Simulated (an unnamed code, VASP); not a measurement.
Two plane-wave programs on BP

The input INCAR:

```
PREC = Accurate
ENCUT = 520
EDIFF = 1E-6
ISMEAR = 0
SIGMA = 0.02
LREAL = False
LASPH = True
NELM = 100
ALGO = Fast
ISIF = 2
LWAVE = False
LCHARG = True
GGA = PE
LELF = True
LVHAR = True
NBANDS = 16
```

Contents of KPOINTS:

```
regular mesh
0
Gamma
  12 12 6
```

The input POSCAR:

```
BP
1.0
    3.1997435289      0.0000000000      0.0000000000
   -1.5998717645      2.7710591816      0.0000000000
    0.0000000000      0.0000000000      5.4647844294
B P
2 2
Direct
    0.6666666667      0.3333333333      0.5010958822
    0.3333333333      0.6666666667      0.0010958822
    0.6666666667      0.3333333333      0.8739041178
    0.3333333333      0.6666666667      0.3739041178
```

Input for the unnamed code:

```yaml
crystal:
  lattice:
    - [3.1997435289, 0.0, 0.0]
    - [-1.5998717645, 2.7710591816, 0.0]
    - [0.0, 0.0, 5.4647844294]
  atoms:
    - { symbol: B, position: [0.6666666667, 0.3333333333, 0.5010958822] }
    - { symbol: B, position: [0.3333333333, 0.6666666667, 0.0010958822] }
    - { symbol: P, position: [0.6666666667, 0.3333333333, 0.8739041178] }
    - { symbol: P, position: [0.3333333333, 0.6666666667, 0.3739041178] }
basis:
  ecutwfc: 420
kpoints:
  mp_grid: { grid: [12, 12, 6] }
  band_path: { path: [VBM, CBM], npoints: 2 }
hamiltonian:
  xc: pbe
scf:
  occupations: { method: gaussian, width: 0.02 }
output:
  forces: true
  stress: true
  eigenvalues: true
checkpoint:
  read: start.run
  write: ck
  compress: false
  write_wavefunctions: false
  write_every: 100000
```

Alike in both runs: task single point; functional PBE; k mesh 12 × 12 × 6; occupations gaussian, width 0.02 eV; no spin polarisation.

|  | VASP | unnamed code |
| --- | --- | --- |
| version | VASP 6.6.1 | unnamed code |
| potentials or method | VASP PAW PBE potentials, release 64 (B, P) | scalar-relativistic, plane waves, PAW |
| plane-wave cutoff (eV) | 520 | 420 |
| valence electrons in the cell | 16 | 16 |

|  | VASP | unnamed code | unnamed code less VASP |
| --- | --- | --- | --- |
| gap on the k mesh at the Fermi level (eV) | 1.10 | 1.11 | +0.007 |
| least direct gap on the mesh (eV) | 2.60 | 2.61 | +0.004 |
| pressure (GPa) | -4.7 | -4.5 | +0.20 |
| largest component of the traceless stress (GPa) | 7.78 | 7.76 | -0.019 |

With one functional, cell and mesh, what is left measures potentials, basis and numerics.

A k mesh can miss the band edges.

Time and hardware:

- unnamed code: 9.6 s of wall time on 1 thread of an Intel Xeon Platinum 8488C (Sapphire Rapids), started by `dft run input.yaml --threads 1 --pin off --max-ram 2560MiB --backend cpu --events-out ev --progress --plain --runs-dir out`.

Each run was timed once on a shared host, so it is rough. A run may also have computed things that aren't shown. The unnamed code was a development build. These times show the scale of the cost.
